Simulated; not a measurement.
Runs of the program on ThSi2. Symmetry: P6/mmm, No. 191, hexagonal system. Conventional cell: a = 3.985 Å, b = 3.985 Å, c = 4.220 Å, α = 90.00°, β = 90.00°, γ = 120.00°. Th (site symmetry 6/mmm) has 12 Si at 3.12 Å as nearest neighbours. Si (site symmetry -6m2) has 3 Si at 2.30 Å as nearest neighbours.

```csv
task,spin,cell,points for each segment of the path,gap on the mesh (eV),pressure (GPa),relaxed volume (Å³/atom)
band structure,off,as given,14,none,7.0,-
relaxation of cell and atoms,off,relaxed,-,none,0.0,20.45
relaxation of cell and atoms,"SOC, no magnetisation",relaxed,-,none,0.0,(a)
band structure,"SOC, no magnetisation",as given,14,none,6.8,-
```

Alike in all rows: level PBE; potentials or basis built-in PAW; k mesh 6 × 6 × 5; cutoff (eV) 420; smearing fermi-dirac 0.05 eV.

Question: Fill in the values left out.

Answer: (a) 20.41.

Caveats: spin-orbit coupling is left out, which moves the levels of the heavy elements (some runs); the plane-wave basis is chosen anew once the cell has moved, so the energies of steps on either side of that aren't comparable (some runs).

A k mesh can miss the band edges, and rows without SOC leave out spin-orbit coupling on Th.

A gap of «none» marks a metal or a gap under the smearing width.

Wall times with 3 atoms in the input: PBE band structure, 5.1 s; PBE cell relaxation, 8.3 s; PBE band structure with spin-orbit coupling, 36 s; PBE cell relaxation with spin-orbit coupling, 46 s. They ran on 2 threads of Arm Neoverse N1. The times give a sense of scale, and aren't a controlled comparison. The hosts were shared, and the program was a development build.
